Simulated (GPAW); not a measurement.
# InRh (Pm-3m) in GPAW: further runs, part 3 of 3

GPAW 26.7.0. The steps go on from the part before.

### Step 6. Relaxation of cell and atoms, PBEsol, target pressure 20 GPa, at which the enthalpy is minimised

run.py reads:

```python
from ase import Atoms
from ase.filters import FrechetCellFilter
from ase.io import write
from ase.optimize import BFGS
from ase.units import GPa
from gpaw import GPAW, PW, setup_paths

setup_paths.insert(0, '.')

atoms = Atoms(['In', 'Rh'],
              cell=[[3.196, 0.0, 0.0],
                    [0.0, 3.196, 0.0],
                    [0.0, 0.0, 3.196]],
              scaled_positions=[[0.5, 0.5, 0.5],
                                [0.0, 0.0, 0.0]],
              pbc=True)

calc = GPAW(mode=PW(600),
            xc='PBEsol',
            kpts={'size': (8, 8, 8), 'gamma': True},
            occupations={'name': 'fermi-dirac', 'width': 0.05},
            nbands=25,
            convergence={'density': 1e-05, 'forces': 0.0001},
            maxiter=150,
            txt='gpaw.txt')
atoms.calc = calc
opt = BFGS(FrechetCellFilter(atoms, scalar_pressure=20 * GPa), trajectory='relax.traj', logfile='-')
done = opt.run(fmax=0.02, steps=60)
calc.write('gs.gpw')
write('result.traj', atoms)
print('Converged:', done)
print('Cell:', atoms.cell.cellpar().round(4))
print('Volume:', round(atoms.get_volume(), 4))
print(atoms.get_scaled_positions().round(5))
```

Potentials or basis: PAW data sets generated in the run's folder for this functional, pw.

On the command line:

```bash
gpaw-setup -f PBEsol In Rh
OMP_NUM_THREADS=1 python run.py
```

gpaw.txt:

```text
__  _  _
 | _ |_)|_||  |
 |__||  | ||/\| - 26.7.0

Input parameters:
  mode=PW(ecut=600.0),
  convergence={'density': 1e-05, 'forces': 0.0001},
  kpts=MonkhorstPack(size=(8, 8, 8), gamma=True),
  maxiter=150,
  nbands=25,
  occupations=Occupations(name='fermi-dirac', width=0.05),
  xc=XC(name='PBEsol')

Diagonalizing LCAO Hamiltonian
Converting LCAO to pw mode
   .-------.
  /|       |
 * |       |
 | |  In   |
 | .-------.
 |/       /
 Rh------*

Atoms  # Å, Bohr magnetons
|   | symbol |        x |        y |        z |    initial magnetic moments |
|---|--------|----------|----------|----------|-----------------------------|
| 0 |     In | 1.598000 | 1.598000 | 1.598000 | ( 0.0000,  0.0000,  0.0000) |
| 1 |     Rh | 0.000000 | 0.000000 | 0.000000 | ( 0.0000,  0.0000,  0.0000) |

Unit cell  # Å
| periodic |        x |        y |        z |  lengths |    angles |
|----------|----------|----------|----------|----------|-----------|
|      yes | 3.196000 | 0.000000 | 0.000000 | 3.196000 | 90.000000 |
|      yes | 0.000000 | 3.196000 | 0.000000 | 3.196000 | 90.000000 |
|      yes | 0.000000 | 0.000000 | 3.196000 | 3.196000 | 90.000000 |

Number of symmetries: 48
Symmetry operations  # r_c * U_cc + t_c -> r_c
|    | kind |            matrix            |
|----|------|------------------------------|
|  0 |  E   |  1, 0, 0,  0, 1, 0,  0, 0, 1 |
|  1 |  σ   |  1, 0, 0,  0, 1, 0,  0, 0,-1 |
|  2 |  σ   |  1, 0, 0,  0, 0, 1,  0, 1, 0 |
|  3 |  C4  |  1, 0, 0,  0, 0, 1,  0,-1, 0 |
|  4 |  C4  |  1, 0, 0,  0, 0,-1,  0, 1, 0 |
|  5 |  σ   |  1, 0, 0,  0, 0,-1,  0,-1, 0 |
|  6 |  σ   |  1, 0, 0,  0,-1, 0,  0, 0, 1 |
|  7 |  C2  |  1, 0, 0,  0,-1, 0,  0, 0,-1 |
|  8 |  σ   |  0, 1, 0,  1, 0, 0,  0, 0, 1 |
[... 234 lines left out ...]
Stress tensor  # eV/Ang^3
|        x |        y |        z |
|----------|----------|----------|
| 0.002778 | 0.000000 | 0.000000 |
| 0.000000 | 0.002778 | 0.000000 |
| 0.000000 | 0.000000 | 0.002778 |

Forces  # eV/Ang
|       x |       y |       z |
|---------|---------|---------|
| 0.00000 | 0.00000 | 0.00000 |  # In   0
[... 36 lines left out ...]
|  8 |  σ   |  0, 1, 0,  1, 0, 0,  0, 0, 1 |
[... 240 lines left out ...]
Forces  # eV/Ang
|        x |        y |        z |
|----------|----------|----------|
| -0.00000 | -0.00000 | -0.00000 |  # In   0
|  0.00000 | -0.00000 |  0.00000 |  # Rh   1

Interpolating wave functions to new cell

            In

       Rh

Atoms  # Å, Bohr magnetons
|   | symbol |         x |        y |         z |    initial magnetic moments |
|---|--------|-----------|----------|-----------|-----------------------------|
| 0 |     In |  1.545191 | 1.545191 |  1.545191 | ( 0.0000,  0.0000,  0.0000) |
| 1 |     Rh | -0.000000 | 0.000000 | -0.000000 | ( 0.0000,  0.0000,  0.0000) |

Unit cell  # Å
| periodic |        x |         y |         z |  lengths |    angles |
|----------|----------|-----------|-----------|----------|-----------|
|      yes | 3.090382 | -0.000000 |  0.000000 | 3.090382 | 90.000000 |
|      yes | 0.000000 |  3.090382 | -0.000000 | 3.090382 | 90.000000 |
|      yes | 0.000000 | -0.000000 |  3.090382 | 3.090382 | 90.000000 |

Number of symmetries: 48
Symmetry operations  # r_c * U_cc + t_c -> r_c
|    | kind |            matrix            |
|----|------|------------------------------|
|  0 |  E   |  1, 0, 0,  0, 1, 0,  0, 0, 1 |
|  1 |  σ   |  1, 0, 0,  0, 1, 0,  0, 0,-1 |
|  2 |  σ   |  1, 0, 0,  0, 0, 1,  0, 1, 0 |
|  3 |  C4  |  1, 0, 0,  0, 0, 1,  0,-1, 0 |
|  4 |  C4  |  1, 0, 0,  0, 0,-1,  0, 1, 0 |
|  5 |  σ   |  1, 0, 0,  0, 0,-1,  0,-1, 0 |
|  6 |  σ   |  1, 0, 0,  0,-1, 0,  0, 0, 1 |
|  7 |  C2  |  1, 0, 0,  0,-1, 0,  0, 0,-1 |
|  8 |  σ   |  0, 1, 0,  1, 0, 0,  0, 0, 1 |
[... 233 lines left out ...]
Stress tensor  # eV/Ang^3
|         x |         y |         z |
|-----------|-----------|-----------|
| -0.135769 | -0.000000 |  0.000000 |
| -0.000000 | -0.135769 |  0.000000 |
|  0.000000 |  0.000000 | -0.135769 |

Forces  # eV/Ang
|       x |       y |       z |
|---------|---------|---------|
| 0.00000 | 0.00000 | 0.00000 |  # In   0
| 0.00000 | 0.00000 | 0.00000 |  # Rh   1

Interpolating wave functions to new cell

            In

       Rh

Atoms  # Å, Bohr magnetons
|   | symbol |         x |         y |         z |    initial magnetic moments |
|---|--------|-----------|-----------|-----------|-----------------------------|
| 0 |     In |  1.548728 |  1.548728 |  1.548728 | ( 0.0000,  0.0000,  0.0000) |
| 1 |     Rh | -0.000000 | -0.000000 | -0.000000 | ( 0.0000,  0.0000,  0.0000) |

Unit cell  # Å
| periodic |         x |        y |         z |  lengths |    angles |
|----------|-----------|----------|-----------|----------|-----------|
|      yes |  3.097456 | 0.000000 | -0.000000 | 3.097456 | 90.000000 |
|      yes |  0.000000 | 3.097456 |  0.000000 | 3.097456 | 90.000000 |
|      yes | -0.000000 | 0.000000 |  3.097456 | 3.097456 | 90.000000 |

Number of symmetries: 48
Symmetry operations  # r_c * U_cc + t_c -> r_c
|    | kind |            matrix            |
|----|------|------------------------------|
|  0 |  E   |  1, 0, 0,  0, 1, 0,  0, 0, 1 |
|  1 |  σ   |  1, 0, 0,  0, 1, 0,  0, 0,-1 |
|  2 |  σ   |  1, 0, 0,  0, 0, 1,  0, 1, 0 |
|  3 |  C4  |  1, 0, 0,  0, 0, 1,  0,-1, 0 |
|  4 |  C4  |  1, 0, 0,  0, 0,-1,  0, 1, 0 |
|  5 |  σ   |  1, 0, 0,  0, 0,-1,  0,-1, 0 |
|  6 |  σ   |  1, 0, 0,  0,-1, 0,  0, 0, 1 |
|  7 |  C2  |  1, 0, 0,  0,-1, 0,  0, 0,-1 |
|  8 |  σ   |  0, 1, 0,  1, 0, 0,  0, 0, 1 |
[... 239 lines left out ...]
Forces  # eV/Ang
|        x |        y |        z |
|----------|----------|----------|
| -0.00000 |  0.00000 |  0.00000 |  # In   0
| -0.00000 | -0.00000 | -0.00000 |  # Rh   1

# Writing to gs.gpw (mode='')
```

stdout:

```text
Step          Energy          fmax
BFGS:    0       -8.198345        2.082906
BFGS:    1       -8.343516        1.160749
BFGS:    2       -8.400705        0.161428
BFGS:    3       -8.401820        0.010334
Converged: True
Cell: [ 3.0975  3.0975  3.0975 90.     90.     90.    ]
Volume: 29.7177
[[0.5 0.5 0.5]
 [0.  0.  0. ]]
```

Results:

```yaml
Free_energy: -12.1115 eV
Relaxed_volume: 14.86 Å³/atom
Relaxed_cell: a = 3.097 Å, b = 3.097 Å, c = 3.097 Å, α = 90.00°, β = 90.00°, γ = 90.00°
Space_group_after_relaxing_to_0.05_Å: Pm-3m (No. 221)
Energy_change_on_relaxing_the_enthalpy_is_what_falls: +80.8 meV/atom
Ionic_steps: 4
Pressure_after_relaxing: 19.9 GPa
Band_gap_on_the_k_mesh: none (metal or under the smearing width)
```

The path:
```
step  energy change (eV)  largest force (eV/Å)  pressure (GPa)  volume (Å³)
   1              0.0000                0.0000           -0.45        32.65
   2              0.0325                0.0000            8.09        31.22
   3              0.1880                0.0000           21.75        29.51
   4              0.1615                0.0000           19.89        29.72
```

Final structure:
```
CELL_PARAMETERS angstrom
3.09746 0.00000 0.00000
0.00000 3.09746 0.00000
0.00000 0.00000 3.09746
ATOMIC_POSITIONS crystal
In 0.50000 0.50000 0.50000
Rh 0.00000 0.00000 0.00000
```

Levels at points of the mesh, in eV from the Fermi level:
| k point | band 11 | band 12 | band 13 | band 14 | band 15 | band 16 | band 17 | band 18 |
| --- | --- | --- | --- | --- | --- | --- | --- | --- |
| (0.00, 0.00, 0.00) | -3.88 | -1.38 | -1.38 | -1.38 | 4.69 | 4.69 | 4.69 | 12.35 |
| (0.50, 0.00, 0.00) | -4.00 | -3.05 | -3.05 | -1.56 | 0.03 | 10.47 | 11.68 | 11.68 |
| (0.50, 0.50, 0.00) | -2.74 | -2.74 | -1.99 | -1.99 | -0.61 | 3.54 | 4.10 | 10.62 |
| (0.50, 0.50, 0.50) | -5.49 | -0.54 | -0.54 | 0.61 | 4.50 | 4.50 | 4.50 | 6.16 |

Caveat: the real-space grid changes only in steps as the cell moves.

### Step 7. Relaxation of cell and atoms, PBEsol, target pressure 30 GPa, at which the enthalpy is minimised

run.py: that of step 6 with these lines changed.

```diff
@@ -26,3 +26,3 @@
 atoms.calc = calc
-opt = BFGS(FrechetCellFilter(atoms, scalar_pressure=20 * GPa), trajectory='relax.traj', logfile='-')
+opt = BFGS(FrechetCellFilter(atoms, scalar_pressure=30 * GPa), trajectory='relax.traj', logfile='-')
 done = opt.run(fmax=0.02, steps=60)
```

Potentials or basis: PAW data sets generated in the run's folder for this functional, pw.

On the command line:

```bash
gpaw-setup -f PBEsol In Rh
OMP_NUM_THREADS=1 python run.py
```

gpaw.txt:

```text
__  _  _
 | _ |_)|_||  |
 |__||  | ||/\| - 26.7.0

Input parameters:
  mode=PW(ecut=600.0),
  convergence={'density': 1e-05, 'forces': 0.0001},
  kpts=MonkhorstPack(size=(8, 8, 8), gamma=True),
  maxiter=150,
  nbands=25,
  occupations=Occupations(name='fermi-dirac', width=0.05),
  xc=XC(name='PBEsol')

Diagonalizing LCAO Hamiltonian
Converting LCAO to pw mode
   .-------.
  /|       |
 * |       |
 | |  In   |
 | .-------.
 |/       /
 Rh------*

Atoms  # Å, Bohr magnetons
|   | symbol |        x |        y |        z |    initial magnetic moments |
|---|--------|----------|----------|----------|-----------------------------|
| 0 |     In | 1.598000 | 1.598000 | 1.598000 | ( 0.0000,  0.0000,  0.0000) |
| 1 |     Rh | 0.000000 | 0.000000 | 0.000000 | ( 0.0000,  0.0000,  0.0000) |

Unit cell  # Å
| periodic |        x |        y |        z |  lengths |    angles |
|----------|----------|----------|----------|----------|-----------|
|      yes | 3.196000 | 0.000000 | 0.000000 | 3.196000 | 90.000000 |
|      yes | 0.000000 | 3.196000 | 0.000000 | 3.196000 | 90.000000 |
|      yes | 0.000000 | 0.000000 | 3.196000 | 3.196000 | 90.000000 |
[... 255 lines left out ...]
Forces  # eV/Ang
|        x |        y |        z |
[... 578 lines left out ...]
|      yes |  3.062426 | 0.000000 | -0.000000 | 3.062426 | 90.000000 |
|      yes |  0.000000 | 3.062426 | -0.000000 | 3.062426 | 90.000000 |
|      yes | -0.000000 | 0.000000 |  3.062426 | 3.062426 | 90.000000 |

Number of symmetries: 48
Symmetry operations  # r_c * U_cc + t_c -> r_c
|    | kind |            matrix            |
|----|------|------------------------------|
|  0 |  E   |  1, 0, 0,  0, 1, 0,  0, 0, 1 |
|  1 |  σ   |  1, 0, 0,  0, 1, 0,  0, 0,-1 |
|  2 |  σ   |  1, 0, 0,  0, 0, 1,  0, 1, 0 |
|  3 |  C4  |  1, 0, 0,  0, 0, 1,  0,-1, 0 |
|  4 |  C4  |  1, 0, 0,  0, 0,-1,  0, 1, 0 |
|  5 |  σ   |  1, 0, 0,  0, 0,-1,  0,-1, 0 |
|  6 |  σ   |  1, 0, 0,  0,-1, 0,  0, 0, 1 |
|  7 |  C2  |  1, 0, 0,  0,-1, 0,  0, 0,-1 |
|  8 |  σ   |  0, 1, 0,  1, 0, 0,  0, 0, 1 |
[... 251 lines left out ...]
Atoms  # Å, Bohr magnetons
|   | symbol |        x |         y |         z |    initial magnetic moments |
|---|--------|----------|-----------|-----------|-----------------------------|
| 0 |     In | 1.530813 |  1.530813 |  1.530813 | ( 0.0000,  0.0000,  0.0000) |
| 1 |     Rh | 0.000000 | -0.000000 | -0.000000 | ( 0.0000,  0.0000,  0.0000) |

Unit cell  # Å
| periodic |         x |         y |         z |  lengths |    angles |
|----------|-----------|-----------|-----------|----------|-----------|
|      yes |  3.061625 |  0.000000 |  0.000000 | 3.061625 | 90.000000 |
|      yes |  0.000000 |  3.061625 | -0.000000 | 3.061625 | 90.000000 |
|      yes | -0.000000 | -0.000000 |  3.061625 | 3.061625 | 90.000000 |

Number of symmetries: 48
Symmetry operations  # r_c * U_cc + t_c -> r_c
|    | kind |            matrix            |
|----|------|------------------------------|
|  0 |  E   |  1, 0, 0,  0, 1, 0,  0, 0, 1 |
|  1 |  σ   |  1, 0, 0,  0, 1, 0,  0, 0,-1 |
|  2 |  σ   |  1, 0, 0,  0, 0, 1,  0, 1, 0 |
|  3 |  C4  |  1, 0, 0,  0, 0, 1,  0,-1, 0 |
|  4 |  C4  |  1, 0, 0,  0, 0,-1,  0, 1, 0 |
|  5 |  σ   |  1, 0, 0,  0, 0,-1,  0,-1, 0 |
|  6 |  σ   |  1, 0, 0,  0,-1, 0,  0, 0, 1 |
|  7 |  C2  |  1, 0, 0,  0,-1, 0,  0, 0,-1 |
|  8 |  σ   |  0, 1, 0,  1, 0, 0,  0, 0, 1 |
[... 231 lines left out ...]
Stress tensor  # eV/Ang^3
|         x |         y |         z |
|-----------|-----------|-----------|
| -0.187221 |  0.000000 |  0.000000 |
|  0.000000 | -0.187221 | -0.000000 |
|  0.000000 | -0.000000 | -0.187221 |

Forces  # eV/Ang
|        x |       y |        z |
|----------|---------|----------|
|  0.00000 | 0.00000 |  0.00000 |  # In   0
| -0.00000 | 0.00000 | -0.00000 |  # Rh   1

# Writing to gs.gpw (mode='')
```

stdout:

```text
Step          Energy          fmax
BFGS:    0       -6.160787        3.101685
BFGS:    1       -6.476749        1.622713
BFGS:    2       -6.576467        0.297906
BFGS:    3       -6.579735        0.022200
BFGS:    4       -6.579733        0.000343
Converged: True
Cell: [ 3.0616  3.0616  3.0616 90.     90.     90.    ]
Volume: 28.6983
[[0.5 0.5 0.5]
 [0.  0.  0. ]]
```

What came out:

```
Free energy                                            : -11.9534 eV
Relaxed volume                                         : 14.35 Å³/atom
Relaxed cell                                           : a = 3.062 Å, b = 3.062 Å, c = 3.062 Å, α = 90.00°, β = 90.00°, γ = 90.00°
Space group after relaxing (to 0.05 Å)                 : Pm-3m (No. 221)
Energy change on relaxing (the enthalpy is what falls) : +159.8 meV/atom
Ionic steps                                            : 5
Pressure after relaxing                                : 30.0 GPa
Band gap on the k mesh                                 : none (metal or under the smearing width)
```

Step by step:
```csv
step,energy change (eV),largest force (eV/Å),pressure (GPa),volume (Å³)
1,0.0000,0.0000,-0.45,32.65
2,0.0768,0.0000,12.98,30.55
3,0.3790,0.0000,33.36,28.40
4,0.3153,0.0000,29.75,28.72
5,0.3195,0.0000,30.00,28.70
```

Final structure:
```yaml
crystal:
  lattice:
    - [3.06163, 0.00000, 0.00000]
    - [0.00000, 3.06163, 0.00000]
    - [0.00000, 0.00000, 3.06163]
  atoms:
    - { symbol: In, position: [0.50000, 0.50000, 0.50000] }
    - { symbol: Rh, position: [0.00000, 0.00000, 0.00000] }
```

Levels at points of the mesh, in eV from the Fermi level:
```tsv
k point	band 10	band 11	band 12	band 13	band 14	band 15	band 16	band 17	band 18	band 19
(0.00, 0.00, 0.00)	-4.08	-4.08	-1.44	-1.44	-1.44	4.76	4.76	4.76	12.78	12.78
(0.50, 0.00, 0.00)	-7.17	-4.24	-3.22	-3.22	-1.65	0.04	10.60	12.06	12.06	12.70
(0.50, 0.50, 0.00)	-3.57	-2.88	-2.88	-2.08	-2.08	-0.64	3.78	4.30	10.88	11.92
(0.50, 0.50, 0.50)	-5.76	-5.76	-0.57	-0.57	0.76	4.59	4.59	4.59	6.35	6.35
```

Caveat: the real-space grid changes only in steps as the cell moves.

### Step 8. Overview

```csv
cell,target pressure,gap on the mesh (eV),pressure (GPa)
relaxed,-,none,0.0
relaxed to 2 GPa,2 GPa,none,2.0
relaxed to 5 GPa,5 GPa,none,5.1
relaxed to 10 GPa,10 GPa,none,10.0
relaxed to 20 GPa,20 GPa,none,19.9
relaxed to 30 GPa,30 GPa,none,30.0
```

Alike in all rows: task relaxation of cell and atoms; level PBEsol; potentials or basis PAW data sets generated in the run's folder for this functional, pw; no spin polarisation; k mesh 8 × 8 × 8; cutoff (eV) 600; smearing fermi-dirac 0.05 eV.

Caveats: the real-space grid changes only in steps as the cell moves.

Absolute energies hang on the potentials; compare differences alone.
